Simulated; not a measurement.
The system is TiGe2.

```
CELL_PARAMETERS angstrom
0.00000 4.29700 4.43200
2.51500 0.00000 4.43200
2.51500 4.29700 0.00000
ATOMIC_POSITIONS crystal
Ge 0.91700 0.91700 0.58300
Ge 0.58300 0.58300 0.91700
Ge 0.33300 0.33300 0.66700
Ge 0.66700 0.66700 0.33300
Ti 0.25000 0.25000 0.25000
Ti 0.00000 0.00000 0.00000
```

| Item | Value |
| --- | --- |
| Program | unnamed code |
| Task | single point |
| Functional | PBE |
| Potentials or basis | built-in PAW |
| Cutoff | 420 eV (not typed: the program's choice for these potentials) |
| k mesh | 7 × 7 × 7 |
| Occupations | fermi-dirac, width 0.05 eV |
| Spin | no spin polarisation |

On this cell: pressure 2.8 GPa; largest force 0.137 eV/Å; band gap on the k mesh none (metal or under the smearing width).

The same run follows on a disturbed copy (atoms moved at random, drawn with an rms of 0.05 Å):

```
Ge Ti
1.0
     0.00000    4.29700    4.43200
     2.51500    0.00000    4.43200
     2.51500    4.29700    0.00000
Ge Ti
4 2
Direct
  0.92566 0.90797 0.58267
  0.59674 0.57808 0.89809
  0.32679 0.34551 0.66549
  0.66532 0.66895 0.33792
  0.25753 0.24543 0.23846
  0.00240 0.01242 0.99183
```

Q: What changes?

A: The energy (extrapolated to zero smearing) moves by +11.8 meV/atom; pressure 3.1 GPa; largest force 0.770 eV/Å; band gap on the k mesh none (metal or under the smearing width).

Forces in eV/Å, atoms in the order of the input:
```
Ge   0.037 -0.703  0.312
Ge   0.452  0.113 -0.214
Ge  -0.389  0.344 -0.128
Ge  -0.191 -0.354  0.283
Ti   0.161  0.137 -0.020
Ti  -0.069  0.464 -0.233
```

Stress tensor (GPa, compression positive):
```
 3.50 -0.47  0.30
-0.47  8.92 -0.99
 0.30 -0.99 -3.06
```

Of two timed runs behind this (PBE single point; inputs of 6 atoms), the shorter needed 9.9 s of wall time and the longer 41 s, on 2 threads of Arm Neoverse V1. Launch command: `dft run input.yaml --threads 2 --pin off --max-ram 5120MiB --backend cpu --events-out ev --progress --plain --runs-dir out`. The hosts were shared with other jobs. The program was a development build.
